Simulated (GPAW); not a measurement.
ScAl:

```
CELL_PARAMETERS angstrom
3.37035 0.00000 0.00000
0.00000 3.37035 0.00000
0.00000 0.00000 3.37035
ATOMIC_POSITIONS crystal
Sc 0.50000 0.50000 0.50000
Al 0.00000 0.00000 0.00000
```

The cell comes from a database or a generator and needn't be the stable form of this composition.

| Property | Result |
| --- | --- |
| Program | GPAW 26.7.0 |
| Task | single point |
| Functional | PBE |
| Potentials or basis | GPAW PAW data sets (gpaw-data 1.2.1) |
| Cutoff | 600 eV |
| Basis | pw |
| k mesh | 8 × 8 × 8 |
| Occupations | fermi-dirac, width 0.05 eV |
| Spin | no spin polarisation |

On this cell: pressure 0.5 GPa; largest force zero by symmetry; band gap on the k mesh none (metal or under the smearing width).

The same run follows on a disturbed copy (atoms moved at random, drawn with an rms of 0.05 Å):

```xyz
2
Lattice="3.3703 0.0000 0.0000 0.0000 3.3703 0.0000 0.0000 0.0000 3.3703" Properties=species:S:1:pos:R:3 pbc="T T T"
Sc    1.7209    1.7063    1.6769
Al    0.0852   -0.0014   -0.0350
```

**Question.** What does the disturbed cell give?

**Answer.** The energy (extrapolated to zero smearing) moves by +4.5 meV/atom; pressure 0.6 GPa; largest force 0.301 eV/Å; band gap on the k mesh none (metal or under the smearing width).

Forces on the atoms (eV/Å):
```
Sc   0.245 -0.112 -0.133
Al  -0.245  0.112  0.133
```

Stress tensor (GPa, compression positive):
```
 0.57 -0.06 -0.07
-0.06  0.60  0.03
-0.07  0.03  0.60
```

Of two timed runs behind this (PBE single point; inputs of 2 atoms), the shorter took 11 s of wall time and the longer 67 s, on one thread of Arm Neoverse V1. The hosts were shared, so the times are rough.
